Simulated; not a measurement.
# Ti (P6/mmm): further runs

Runs on Ti. Level: LDA. Tasks: single point, equation of state.

All numbers are computed with an electronic-structure code; they aren't measurements. Logs are shortened: lines on timing, memory, paths and dates and some standing lists are left out, and cuts for length are marked.

## 1. Starting point

The structure is hexagonal, space group P6/mmm (No. 191). Conventional cell: a = 4.567 Å, b = 4.567 Å, c = 2.826 Å, α = 90.00°, β = 90.00°, γ = 120.00°. Ti (site symmetry -6m2) has 11 Ti at 2.64 to 2.99 Å as nearest neighbours. Ti (site symmetry 6/mmm) is surrounded by 14 Ti at 2.83 to 2.99 Å.

This isn't the form of Ti at room conditions, which is hcp.

## 2. Single point, LDA, 16.00 Å³/atom (volume scaled by 0.94)

input.yaml

```yaml
crystal:
  lattice:
    - [4.4741369374, 0.0, 0.0]
    - [-2.2370684687, 3.8747162478, 0.0]
    - [0.0, 0.0, 2.7685496267]
  atoms:
    - { symbol: Ti, position: [0.6666666667, 0.3333333333, 0.5] }
    - { symbol: Ti, position: [0.3333333333, 0.6666666667, 0.5] }
    - { symbol: Ti, position: [0.0, 0.0, 0.0] }
hamiltonian:
  xc: lda
  pseudopotentials: { kind: paw }
kpoints:
  mp_grid: { grid: [7, 7, 9] }
scf:
  occupations: { method: fermi_dirac, width: 0.05 }
output:
  forces: true
  stress: true
  eigenvalues: true
```

Potentials or basis: built-in PAW.

On the command line:

```console
> dft run input.yaml --threads 2 --pin off --max-ram 5632MiB --backend cpu --events-out ev --progress --plain --runs-dir out
```

What it wrote:

```text
Warning: RAYON_NUM_THREADS=2 ignored (pool sized by the plan → 2); use --threads N
Engine: dft, x86_64-unknown-linux-gnu
Pseudopotentials: kind: paw
Pseudopotential: Ti, paw, valence charge 12, recommended cutoff 420 eV (normal), Ti.paw
Functional definition: SPW92
  exchange = slater_x
  correlation = pw_c
Crystal: 3 atoms, lattice volume = 47.996 Å³
Basis set: ecut = 420 eV, 939 PW (Γ)
Bands: 22, of which v1, the nominal top of the filled ones, is band 18 counted from 1 (17 counted from 0)
Symmetry: 24 space group operations
Space group: P6/mmm (ITA 191), of the structure as read, at distance tolerance 3.6e-5 Å
k-points: 40 of 441
Non-local potential: Ti, projectors of the file, l = 0: 3, l = 1: 2, l = 2: 3, l = 3: 1
PAW form: soft (Blöchl's): semilocal exchange-correlation on the pseudo side does not see the compensation charge
PAW frozen core: Ti, regenerated for the run's functional, and the local potential with it (the file was generated under x = pbe(κ = 0.804, μ = 0.2195149727645171), c = pbe(β = 0.06672455060314922))
PAW one-centre angular grid: Ti, 590 points (default); XC on 64 Gauss nodes
Initial density: superposition of atomic densities (neutral atoms: chi_scale 0, normalization atom), corrected by the library's trained network
Initial wavefunctions: pseudopotential atomic-orbital guess
Functional: x = slater, c = lda
SCF iter   1: F=—  HF=-7351.002794 eV  |F-HF|=—  |Δ(HF+E_count)|=         —  Δρ=1.17e-2  dr2=6.72e-2  ethr=1.77e-3  ⟨swp⟩=4.1  Hψ=3102  notcnv=0
preconditioner: auto → none  [metal: Δε(μ)=0.014 eV  Ē_g=2.574 eV  σ=0.050 eV  W_gap=0.07  n_scr=8 (ndim 8)  ℏωp=18.6 eV  f_vac=0.000  D(μ)=2.57/eV (n_scr^D=26)  sad-step TF]
SCF iter   2: F=—  HF=-7350.991796 eV  |F-HF|=—  |Δ(HF+E_count)|=   1.10e-2  Δρ=6.64e-3  dr2=2.71e-2  ethr=1.87e-4  ⟨swp⟩=2.0  Hψ=1319  notcnv=0
SCF iter   3: F=—  HF=-7350.987010 eV  |F-HF|=—  |Δ(HF+E_count)|=   4.79e-3  Δρ=6.23e-4  dr2=2.13e-4  ethr=7.53e-5  ⟨swp⟩=2.0  Hψ=1214  notcnv=0
SCF iter   4: F=—  HF=-7350.987005 eV  |F-HF|=—  |Δ(HF+E_count)|=   4.58e-6  Δρ=2.22e-4  dr2=2.85e-5  ethr=5.92e-7  ⟨swp⟩=2.5  Hψ=1528  notcnv=0
SCF iter   5: F=—  HF=-7350.986996 eV  |F-HF|=—  |Δ(HF+E_count)|=   9.76e-6  Δρ=7.84e-5  dr2=3.33e-6  ethr=7.92e-8  ⟨swp⟩=2.1  Hψ=1169  notcnv=0
SCF iter   6: F=—  HF=-7350.986995 eV  |F-HF|=—  |Δ(HF+E_count)|=   6.36e-7  Δρ=1.60e-5  dr2=1.27e-7  ethr=9.24e-9  ⟨swp⟩=2.1  Hψ=1167  notcnv=0
SCF iter   7: F=-7350.986995 eV  HF=-7350.986995 eV  |F-HF|=1.83e-9  |Δ(HF+E_count)|=   3.27e-8  Δρ=1.67e-6  dr2=2.07e-9  ethr=2.78e-10  ⟨swp⟩=4.8  Hψ=3128  notcnv=0
SCF 1 converged in 7 iterations: F = -7350.986995 eV  dr2 = 2.07e-9
SCF converged after 7 iterations
Free energy (F): -7350.986995 eV
Harris-Foulkes:  -7350.986995 eV  (|F-HF|=1.83e-9)
Internal energy: -7350.963550 eV  (E = F + TS)
E sigma→0 (E₀):  -7350.975272 eV
Entropy (-TS):   -0.023445 eV (-7.815 meV/atom)
Fermi energy:    14.274952 eV
--- Per-component energies (eV) ---
  E_band       = -426.259941
  E_kinetic    = 822.830167
  E_local      = -2324.448653  (includes V_loc(G=0)·N_el)
  E_nonlocal   = 37.049297
  E_hartree    = 961.119697
  E_xc         = -291.628913
  E_vxc        = -367.082140  (∫ρ·V_xc dr)
  E_paw        = -2998.103085  (= ΣΔE_a)
  E_vpaw       = -516.847235  (= ΣTr[D̂ρ^β])
  E_aug_tail   = 0.000280  (compensation charges beyond the density's cutoff)
  E_ewald      = -3558.760190
  E_core_change = 0.977851  (= ΣΔE_core)
  E_smearing   = -0.023445  (= −TS)
  E_closure    = 0.000000  (closes the sum)
  Σ components = -7350.986995   (vs F -7350.986995, Δ=0.00e0)
--- Forces (eV/Å), atoms counted from 1 ---
  atom   1  Ti    -0.00000000    -0.00000000    -0.00000000
  atom   2  Ti    -0.00000000     0.00000000     0.00000000
  atom   3  Ti    -0.00000000     0.00000000     0.00000000
  max |Σ_I F_I| component: 1.11e-16 eV/Å
--- Stress (GPa, compression-positive) ---
       -1.483985       0.000000      -0.000000
        0.000000      -1.483985      -0.000000
       -0.000000      -0.000000      -0.598915
  P = ⅓ Tr σ = -1.1890 GPa (-11.890 kbar)
--- Band table (eV; the first three rows and the last of 40) ---
  k-point 0: bands = ["-41.8643", "-41.6073", "-41.3980", "-18.5271", "-18.5271", "-18.4735", "-18.4735", "-18.0684", "-17.8381", "-17.7444", "-17.7198", "-17.7198", "8.1341", "12.1316", "13.5713", "13.5713", "13.6809", "13.6809", "14.2487", "14.9631", "15.6210", "15.6210"]
  k-point 1: bands = ["-41.8526", "-41.6014", "-41.3897", "-18.5115", "-18.5115", "-18.4640", "-18.4640", "-18.1313", "-17.9152", "-17.8079", "-17.7218", "-17.7218", "8.4310", "12.3727", "13.3526", "13.3526", "13.5260", "13.5260", "14.6470", "15.2245", "15.5396", "15.5396"]
  k-point 2: bands = ["-41.8224", "-41.5868", "-41.3686", "-18.4710", "-18.4710", "-18.4400", "-18.4400", "-18.2867", "-18.1092", "-17.9667", "-17.7278", "-17.7278", "9.2593", "12.8371", "12.8371", "12.9190", "13.1578", "13.1578", "15.5046", "15.5046", "15.7603", "15.9486"]
  k-point 39: bands = ["-41.7619", "-41.4678", "-41.4246", "-18.7383", "-18.5752", "-18.5081", "-18.3007", "-18.2395", "-18.2041", "-18.1360", "-17.9883", "-17.6542", "11.4832", "12.4158", "12.8563", "13.1737", "13.1887", "13.3857", "14.4994", "14.9299", "15.1866", "15.5607"]
```

Wall time 2.4 s (2 threads of AMD EPYC (Zen 3), shared host); peak memory 0.34 GiB.

Results:

| Property | Result |
| --- | --- |
| Free energy | -7350.9870 eV |
| Pressure | -1.2 GPa |
| Band gap on the k mesh | none (metal or under the smearing width) |

Caveat: the PAW data sets come from PBE, with cores solved anew for the run's functional, which leaves a small shift of forces and pressure.

## 3. Single point, LDA, 16.34 Å³/atom (volume scaled by 0.96)

input.yaml: that of step 2 with these lines changed.

```diff
@@ -2,5 +2,5 @@
   lattice:
-    - [4.4741369374, 0.0, 0.0]
-    - [-2.2370684687, 3.8747162478, 0.0]
-    - [0.0, 0.0, 2.7685496267]
+    - [4.5056459821, 0.0, 0.0]
+    - [-2.252822991, 3.9020038809, 0.0]
+    - [0.0, 0.0, 2.7880470975]
   atoms:
```

Potentials or basis: built-in PAW.

On the command line:

```console
> dft run input.yaml --threads 2 --pin off --max-ram 5632MiB --backend cpu --events-out ev --progress --plain --runs-dir out
```

Run time: 2.7 s. Hardware: 2 threads of AMD EPYC (Zen 3), shared host; peak memory 0.35 GiB.

Results (log left out):

* Free energy: -7350.9713 eV
* Pressure: -3.7 GPa
* Band gap on the k mesh: none (metal or under the smearing width)

Caveat: the PAW data sets come from PBE, with cores solved anew for the run's functional, which leaves a small shift of forces and pressure.

## 4. Single point, LDA, 16.68 Å³/atom (volume scaled by 0.98)

input.yaml: that of step 3 with these lines changed.

```diff
@@ -2,5 +2,5 @@
   lattice:
-    - [4.5056459821, 0.0, 0.0]
-    - [-2.252822991, 3.9020038809, 0.0]
-    - [0.0, 0.0, 2.7880470975]
+    - [4.5367203846, 0.0, 0.0]
+    - [-2.2683601923, 3.9289151029, 0.0]
+    - [0.0, 0.0, 2.8072756161]
   atoms:
```

On the command line:

```console
> dft run input.yaml --threads 2 --pin off --max-ram 5632MiB --backend cpu --events-out ev --progress --plain --runs-dir out
```

Wall time 2.9 s (2 threads of AMD EPYC (Zen 3), shared host); peak memory 0.34 GiB.

It converged, with:

```
Free energy            : -7350.9403 eV
Pressure               : -6.0 GPa
Band gap on the k mesh : none (metal or under the smearing width)
```

Caveat: the PAW data sets come from PBE, with cores solved anew for the run's functional, which leaves a small shift of forces and pressure.

## 5. Single point, LDA, 17.02 Å³/atom

input.yaml: that of step 4 with these lines changed.

```diff
@@ -2,5 +2,5 @@
   lattice:
-    - [4.5367203846, 0.0, 0.0]
-    - [-2.2683601923, 3.9289151029, 0.0]
-    - [0.0, 0.0, 2.8072756161]
+    - [4.5673748306, 0.0, 0.0]
+    - [-2.2836874153, 3.9554626319, 0.0]
+    - [0.0, 0.0, 2.82624427]
   atoms:
@@ -20 +20,5 @@
   eigenvalues: true
+  write_density: true
+  write_potential: true
+  elf: true
+  volumetric_format: npy
```

On the command line:

```console
> dft run input.yaml --threads 2 --pin off --max-ram 5632MiB --backend cpu --events-out ev --progress --plain --runs-dir out
```

Run time: 4.3 s. Hardware: 2 threads of AMD EPYC (Zen 3), shared host; peak memory 0.35 GiB.

The run converged. Its results:

| Property | Result |
| --- | --- |
| Free energy | -7350.8955 eV |
| Pressure | -8.0 GPa |
| Band gap on the k mesh | none (metal or under the smearing width) |

Caveat: the PAW data sets come from PBE, with cores solved anew for the run's functional, which leaves a small shift of forces and pressure.

## 6. Single point, LDA, 17.36 Å³/atom (volume scaled by 1.02)

input.yaml: that of step 5 with these lines changed.

```diff
@@ -2,5 +2,5 @@
   lattice:
-    - [4.5673748306, 0.0, 0.0]
-    - [-2.2836874153, 3.9554626319, 0.0]
-    - [0.0, 0.0, 2.82624427]
+    - [4.5976232276, 0.0, 0.0]
+    - [-2.2988116138, 3.9816585121, 0.0]
+    - [0.0, 0.0, 2.8449616649]
   atoms:
```

Potentials or basis: built-in PAW.

On the command line:

```console
> dft run input.yaml --threads 2 --pin off --max-ram 5632MiB --backend cpu --events-out ev --progress --plain --runs-dir out
```

Wall time 4.5 s (2 threads of AMD EPYC (Zen 3), shared host); peak memory 0.35 GiB.

The run converged. Its results:

```
Free energy            : -7350.8381 eV
Pressure               : -9.9 GPa
Band gap on the k mesh : none (metal or under the smearing width)
```

Caveat: the PAW data sets come from PBE, with cores solved anew for the run's functional, which leaves a small shift of forces and pressure.

## 7. Single point, LDA, 17.70 Å³/atom (volume scaled by 1.04)

input.yaml: that of step 6 with these lines changed.

```diff
@@ -2,5 +2,5 @@
   lattice:
-    - [4.5976232276, 0.0, 0.0]
-    - [-2.2988116138, 3.9816585121, 0.0]
-    - [0.0, 0.0, 2.8449616649]
+    - [4.6274787604, 0.0, 0.0]
+    - [-2.3137393802, 4.007514162, 0.0]
+    - [0.0, 0.0, 2.8634359596]
   atoms:
@@ -20,5 +20 @@
   eigenvalues: true
-  write_density: true
-  write_potential: true
-  elf: true
-  volumetric_format: npy
```

On the command line:

```console
> dft run input.yaml --threads 2 --pin off --max-ram 5632MiB --backend cpu --events-out ev --progress --plain --runs-dir out
```

Wall time 3.4 s (2 threads of AMD EPYC (Zen 3), shared host); peak memory 0.35 GiB.

Results (log left out):

- Free energy: -7350.7694 eV
- Pressure: -11.6 GPa
- Band gap on the k mesh: none (metal or under the smearing width)

Caveat: the PAW data sets come from PBE, with cores solved anew for the run's functional, which leaves a small shift of forces and pressure.

## 8. Single point, LDA, 18.04 Å³/atom (volume scaled by 1.06)

input.yaml: that of step 7 with these lines changed.

```diff
@@ -2,5 +2,5 @@
   lattice:
-    - [4.6274787604, 0.0, 0.0]
-    - [-2.3137393802, 4.007514162, 0.0]
-    - [0.0, 0.0, 2.8634359596]
+    - [4.6569539421, 0.0, 0.0]
+    - [-2.328476971, 4.0330404181, 0.0]
+    - [0.0, 0.0, 2.881674897]
   atoms:
```

On the command line:

```console
> dft run input.yaml --threads 2 --pin off --max-ram 5632MiB --backend cpu --events-out ev --progress --plain --runs-dir out
```

Wall time 4.2 s (2 threads of AMD EPYC (Zen 3), shared host); peak memory 0.35 GiB.

It converged, with:

```yaml
Free_energy: -7350.6904 eV
Pressure: -13.1 GPa
Band_gap_on_the_k_mesh: none (metal or under the smearing width)
```

Caveat: the PAW data sets come from PBE, with cores solved anew for the run's functional, which leaves a small shift of forces and pressure.

## 9. Equation of state, LDA

Potentials or basis: built-in PAW.

No new run: the results of the series are fitted here.

What came out:

| Quantity | Value |
| --- | --- |
| Equilibrium volume | 15.85 Å³/atom (rough: see the caveat) |
| Bulk modulus at fixed shape and positions | 129 GPa (rough) |

Energy against volume, from the lowest point:
| volume (Å³/atom) | energy (meV/atom) |
| --- | --- |
| 15.999 | 0.00 |
| 16.339 | 5.24 |
| 16.679 | 15.57 |
| 17.020 | 30.51 |
| 17.360 | 49.62 |
| 17.701 | 72.53 |
| 18.041 | 98.85 |

Caveat: the minimum lies near or beyond the end of the volumes run; the cell was scaled at fixed shape and fractional positions, which overstates the stiffness of a crystal with free parameters, most of all of layers and chains.
